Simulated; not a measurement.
Crystal: Li3ClO.

```
Cl O Li
1.0
     3.90834    0.00000    0.00000
     0.00000    3.90834    0.00000
     0.00000    0.00000    3.90834
Cl O Li
1 1 3
Direct
  0.00000 0.00000 0.00000
  0.50000 0.50000 0.50000
  0.50000 0.50000 0.00000
  0.50000 0.00000 0.50000
  0.00000 0.50000 0.50000
```

The cell comes from a database or a generator and needn't be the stable form of this composition.

* Program: an electronic-structure code
* Task: single point
* Functional: PBE
* Potentials or basis: built-in PAW
* Cutoff: 420 eV (not typed: the program's choice for these potentials)
* k mesh: 7 × 7 × 7
* Occupations: fermi-dirac, width 0.05 eV
* Spin: no spin polarisation

On this cell: pressure -0.9 GPa; largest force zero by symmetry; band gap on the k mesh 4.76 eV, indirect (least direct gap 5.00 eV).

The same run follows on a disturbed copy (atoms moved at random, drawn with an rms of 0.05 Å):

```xyz
5
Lattice="3.9083 0.0000 0.0000 0.0000 3.9083 0.0000 0.0000 0.0000 3.9083" Properties=species:S:1:pos:R:3 pbc="T T T"
Cl    0.0502    0.0378    0.0136
O     1.9658    1.9843    1.9482
Li    1.9390    1.9448   -0.0351
Li    1.9623    0.0081    1.9282
Li   -0.0230    1.9519    1.9337
```

Question: What does the disturbed cell give?

Answer: The energy moves by +1.5 meV/atom; pressure -0.8 GPa; largest force 0.164 eV/Å; band gap on the k mesh 4.76 eV, indirect (least direct gap 5.01 eV).

Forces on the atoms (eV/Å):
```
Cl  -0.068  0.004 -0.031
O   -0.044 -0.118 -0.074
Li  -0.010  0.042  0.121
Li  -0.038  0.040 -0.004
Li   0.160  0.033 -0.011
```

Caveats: odd divisions of the mesh miss points on the zone boundary, where band edges often lie, so the gap on the mesh can be too wide.

A k mesh can miss the band edges.

Cost: of two timed runs behind this (PBE single point; inputs of 5 atoms), the shorter took 0.3 s of wall time and the longer 2 s, on 2 threads of AMD EPYC 9B45 (Zen 5). Launch command: `dft run input.yaml --threads 2 --pin off --max-ram 5120MiB --backend cpu --events-out ev --progress --plain --runs-dir out`. The hosts were shared, and the program was a development build.
